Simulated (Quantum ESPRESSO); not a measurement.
YHg:

```
Hg Y
1.0
     3.68000    0.00000    0.00000
     0.00000    3.68000    0.00000
     0.00000    0.00000    3.68000
Hg Y
1 1
Cartesian
  0.0000 0.0000 0.0000
  1.8400 1.8400 1.8400
```

| Item | Value |
| --- | --- |
| Program | Quantum ESPRESSO 7.5 |
| Task | single point |
| Functional | PBE |
| Potentials or basis | SSSP 1.3 efficiency PBE |
| Cutoff | 816 eV |
| Density cutoff | 5987 eV |
| k mesh | 7 × 7 × 7 |
| Occupations | fermi-dirac, width 0.05 eV |
| Spin | no spin polarisation |

On this cell: pressure 2.5 GPa; largest force zero by symmetry; band gap on the k mesh none (metal or under the smearing width).

The same run follows on a disturbed copy (atoms moved at random, drawn with an rms of 0.05 Å):

```
Hg Y
1.0
     3.68000    0.00000    0.00000
     0.00000    3.68000    0.00000
     0.00000    0.00000    3.68000
Hg Y
1 1
Cartesian
  0.0004 0.0667 0.0371
  1.8624 1.7996 1.8917
```

What changes?

The energy (extrapolated to zero smearing) moves by +8.4 meV/atom; pressure 2.7 GPa; largest force 0.300 eV/Å; band gap on the k mesh none (metal or under the smearing width).

Forces in eV/Å, atoms in the order of the input:
```
Hg   0.062 -0.290  0.041
Y   -0.062  0.290 -0.041
```

Stress tensor (GPa, compression positive):
```
 2.78 -0.09  0.01
-0.09  2.61 -0.06
 0.01 -0.06  2.78
```

Cost: of two timed runs behind this (PBE single point; inputs of 2 atoms), the shorter took 22 s of wall time and the longer 2.3 min, on one thread of Arm Neoverse V2. Launch command of the longer: `OMP_NUM_THREADS=1 pw.x -in pw.in > pw.out`. The hosts were shared with other jobs.
